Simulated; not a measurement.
# Lattice vibrations of Cu₃Pt at Γ at 15 GPa

All numbers below come from DFT PBEsol, scalar-relativistic, plane waves, PAW. Cutoff 420 eV, 12×12×12 k-points (Γ-centred), Fermi-Dirac smearing of 0.15 eV. No spin polarisation. Phonons by linear response, acoustic sum rule imposed.

The cell, relaxed at 15 GPa:
```xyz
4
Lattice="3.5897 0.0000 0.0000 0.0000 3.5897 0.0000 0.0000 0.0000 3.5897" Properties=species:S:1:pos:R:3 pbc="T T T"
Cu    0.0000    1.7949    1.7949
Cu    1.7949    0.0000    1.7949
Cu    1.7949    1.7949    0.0000
Pt    0.0000    0.0000    0.0000
```

In a metal, frequencies and elastic constants depend on the k mesh and the smearing, soft modes and shear constants most. Spin–orbit coupling is left out, which can shift energies with elements as heavy as these. Other phases may be more stable at this pressure.

Optical modes at Γ; i marks an imaginary frequency:
```json
{"frequency (cm⁻¹)": "161", "degeneracy": "3"}
{"frequency (cm⁻¹)": "215", "degeneracy": "3"}
{"frequency (cm⁻¹)": "278", "degeneracy": "3"}
```

All 9 optical modes at Γ are real: no displacement of atoms at fixed cell lowers the energy to second order. Strains and modes at other wave vectors aren't tested by this run.

Cost: 1 run of about 4.9 core-minutes, on Arm Neoverse V2 (shared hosts).